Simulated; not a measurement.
## Elastic constants of TlBr (Pm-3m), step by step

```
CELL_PARAMETERS angstrom
3.99644 0.00000 0.00000
0.00000 3.99644 0.00000
0.00000 0.00000 3.99644
ATOMIC_POSITIONS crystal
Tl 0.00000 0.00000 0.00000
Br 0.50000 0.50000 0.50000
```

Unless marked otherwise, the numbers come from r²SCAN, all-electron LAPW, scalar-relativistic. k mesh 6×6×6, strains of ±0.005, fixed occupations, basis error target 1 meV/atom. The cell was relaxed by PAW under this functional.

The cell is cubic and carries a residual pressure of 0.01 GPa at this level. Each strain component that symmetry leaves independent is applied at ±0.005, the ions relax wherever a strain frees them, and the stress (tension positive, GPa) is read. Shears are engineering strains, γ = 2ε.

| strain | size | σxx | σyy | σzz | σyz | σxz | σxy |
| --- | --- | --- | --- | --- | --- | --- | --- |
| xx | -0.005 | -0.2249 | -0.0913 | -0.0913 | 0.0000 | 0.0000 | 0.0000 |
| xx | +0.005 | 0.1981 | 0.0669 | 0.0669 | 0.0000 | 0.0000 | 0.0000 |
| yz | -0.005 | -0.0118 | -0.0116 | -0.0116 | -0.0432 | 0.0000 | 0.0000 |
| yz | +0.005 | -0.0118 | -0.0116 | -0.0116 | 0.0432 | 0.0000 | 0.0000 |

A central difference gives one constant, for example C11 ≈ (0.1981 − (-0.2249))/(0.01) = 42.3 GPa; the program then imposes the crystal's symmetry on the whole matrix.

**Question.** What are the independent elastic constants?

**Answer.** C11 = 42.3, C12 = 15.8, C44 = 8.6 GPa.

**Question.** Do they meet the Born conditions?

**Answer.** C11 − C12 = 26.5, C11 + 2C12 = 73.9 and C44 = 8.6 GPa must all be positive, so the crystal is elastically stable; that says nothing yet of its phonons.

**Question.** What moduli does a random aggregate of grains have?

**Answer.** B = (C11 + 2C12)/3 = 24.6 GPa. G_V = (C11 − C12 + 3C44)/5 = 10.5 and G_R = 5(C11 − C12)C44/(4C44 + 3(C11 − C12)) = 10.0, so G_H = 10.3 GPa. Then E = 9BG/(3B + G) = 27.0 GPa, ν = (3B − 2G)/(6B + 2G) = 0.317 and B/G = 2.40, on the ductile side of Pugh's 1.75 (a rule of thumb, made for metals; it doesn't predict ductility here).

**Question.** With the density of 7.396 g/cm³, how fast does sound travel, and what Debye temperature follows?

**Answer.** 

| direction | slow (m/s) | middle (m/s) | fast (m/s) |
| --- | --- | --- | --- |
| [100] | 1081 | 1081 | 2392 |
| [110] | 1081 | 1338 | 2258 |
| [111] | 1258 | 1258 | 2211 |

The mean of v⁻³ over directions and branches gives v_m = 1313 m/s and θ_D = (ħ/k_B) v_m (6π²n)^(1/3) = 123 K, n being atoms per volume. Young's modulus spans 23 to 34 GPa over directions, and the universal anisotropy index is 0.22.

**Question.** How far do the constants move if PAW replaces LAPW in the same cell?

**Answer.** 

```json
{"constant": "C11", "LAPW (GPa)": "42.3", "PAW (GPa)": "42.3", "difference": "0.0"}
{"constant": "C12", "LAPW (GPa)": "15.8", "PAW (GPa)": "15.8", "difference": "0.0"}
{"constant": "C44", "LAPW (GPa)": "8.6", "PAW (GPa)": "8.6", "difference": "0.0"}
```

Limits of these numbers: no spin-orbit coupling on heavy atoms; the frozen-core PAW files of the compared runs were fitted under PBE, their cores solved anew for this functional.

Cost: of two timed runs behind this (r2SCAN elastic-constant; inputs of 2 atoms), the shorter needed 25 s of wall time and the longer 64 s, on one thread of Arm Neoverse V2. Launch command: `dft run input.yaml --threads 1 --pin off --max-ram 2560MiB --backend cpu --events-out ev --progress --plain --runs-dir out`. The hosts were shared, so the times are rough. The program was a development build.
